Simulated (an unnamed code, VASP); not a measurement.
**MgSe in VASP and in the unnamed code**

```xyz
4
Lattice="4.2494 0.0000 0.0000 -2.1247 3.6801 0.0000 0.0000 0.0000 6.8619" Properties=species:S:1:pos:R:3 pbc="T T T"
Se    0.0000    2.4534    2.5848
Se    2.1247    1.2267    6.0157
Mg    0.0000    2.4534    6.8503
Mg    2.1247    1.2267    3.4194
```

Change from the starting cell: volume scaled by 1.02.

Alike in both runs: task single point; functional PBE; k mesh 7 × 7 × 4; occupations fermi-dirac, width 0.05 eV; no spin polarisation.

|  | VASP | unnamed code |
| --- | --- | --- |
| version | VASP 6.6.1 | unnamed code |
| potentials or method | VASP PAW PBE potentials, release 64 (Se, Mg) | unnamed-code PAW |
| plane-wave cutoff (eV) | 520 | 420 |
| valence electrons in the cell | 16 | 52 |

```tsv
	VASP	unnamed code	unnamed code less VASP
gap on the k mesh at the Fermi level (eV)	2.57	2.58	+0.008
least direct gap on the mesh (eV)	2.57	2.58	+0.008
pressure (GPa)	0.1	0.2	+0.05
rms of the force components (eV/Å)	0.005	0.005	+0.0003
```

Atom by atom the forces differ by 0.000 eV/Å (rms over components). The two sets of potentials don't hold the same shells in valence.

Caveats: odd divisions of the mesh miss points on the zone boundary, where band edges often lie, so the gap on the mesh can be too wide (unnamed code).

Cost of the runs:

|  | VASP | unnamed code |
| --- | --- | --- |
| wall time | not given | 4 s |
| run on | 1 core | 2 threads |
| processor | Intel Xeon Platinum 8375C (Ice Lake) | Arm Neoverse V2 |
| launch command | `mpirun -np 1 vasp_std > vasp.out` | `dft run input.yaml --threads 2 --pin off --max-ram 5120MiB --backend cpu --events-out ev --progress --plain --runs-dir out` |

Each time is that of a single run on a host shared with other jobs, which can slow it. A time includes anything else that the run computed. The unnamed code was a development build. These times show the scale of the cost.
